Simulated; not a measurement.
# GeSe2O6 — 17O NMR of the central transition

Cell: a Materials Project structure (computed, not necessarily an observed phase), taken as it stands.

Space group Pa-3 (No. 205); a = 7.7981 Å.

| site | Wyckoff | site symmetry | x | y | z |
| --- | --- | --- | --- | --- | --- |
| Ge | 4b | .-3. | 0.5000 | 0.5000 | 0.5000 |
| Se | 8c | .3. | 0.8301 | 0.6699 | 0.3301 |
| O | 24d | 1 | 0.7389 | 0.5285 | 0.4725 |

One atom of each set is listed.

Computed with an electronic-structure code: DFT, r2SCAN, plane waves and PAW, scalar-relativistic, 500 eV cutoff, Γ-centred 3×3×3 k-points, Fermi–Dirac smearing 0.02 eV.

17O has I = 5/2 and Q = -25.58 mb (Pyykkö 2018); at 11.7 T its Larmor frequency is ν₀ = 67.6 MHz. Only the quadrupole interaction is simulated: positions count from each site's isotropic chemical shift, and J coupling is left out, as are shift anisotropy and dipolar coupling, which fast spinning averages.

**Question.** What does the 17O spectrum (fast magic-angle spinning) show for each site?

**Answer.** 

| site | first shell | C_Q (MHz) | η | P_Q (MHz) | δ_QIS (ppm) | breadth (kHz) |
| --- | --- | --- | --- | --- | --- | --- |
| O | 1 Se at 1.72 Å, 1 Ge at 1.89 Å, angle 124° | -9.25 | 0.48 | 9.60 | -121 | 19.0 |

δ_QIS = −(ν_Q²/30ν₀²)[I(I+1) − 3/4](1 + η²/3) × 10⁶ ppm with ν_Q = 3|C_Q|/[2I(2I−1)]; it falls as 1/B₀² in ppm, and the breadth as 1/B₀ in kHz.

The broadest static pattern spans 57 kHz. The table holds for spinning faster than that; slower spinning leaves sidebands.

At O V_zz points along the shorter of its two bonds, to Se (within 12°).

The run behind this (36 atoms in its input) took 97 s on one thread of Arm Neoverse V1. Command: `dft run input.yaml --threads 1 --pin off --max-ram 2560MiB --backend cpu --events-out ev --progress --plain --runs-dir out`. The host was shared with other jobs. The program was a development build.
